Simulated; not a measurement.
# Structures of CaGa$_{2}$: which is lowest?

Plane-wave DFT with scalar-relativistic PAW potentials, cutoff 420 eV, Γ-centred meshes chosen by cell and gap, Gaussian smearing with energies taken to zero width. Every cell was relaxed (cell and atoms) in a run of its own, within the symmetry of its start. Functional: PBEsol.

Relaxed structures (starts from databases or built by putting these elements on another compound's sites):
A. P6_3/mmc, 6 atoms in the computed cell, a = 4.432 Å, c = 7.198 Å; sites (symmetry × multiplicity) Ca -6m2 × 2, Ga 3m. × 4; start: built
B. P6/mmm, 3 atoms in the computed cell, a = 4.314 Å, c = 3.995 Å; sites (symmetry × multiplicity) Ca 6/mmm × 1, Ga -6m2 × 2; start: database

**Question.** Rank them by energy. Could pressure change the order?

**Answer.**
| structure | group | E − E(lowest) (meV/atom) | V (Å³/atom) | gap on mesh (eV) |
| --- | --- | --- | --- | --- |
| A | P6_3/mmc | 0.0 | 20.41 | 0.00 |
| B | P6/mmm | 43 | 21.46 | 0.00 |

A is lowest, 43 meV/atom under B. The lowest is also the densest of these, so pressure wouldn't bring one of the others in at first order. Other structures may lie lower than all of these, and vibrations aren't counted.

Of two timed runs behind this (PBEsol cell relaxation; inputs of 3 to 6 atoms), the shorter needed 81 s of wall time and the longer 1.8 min, on one thread (processor not recorded). The program was a development build.
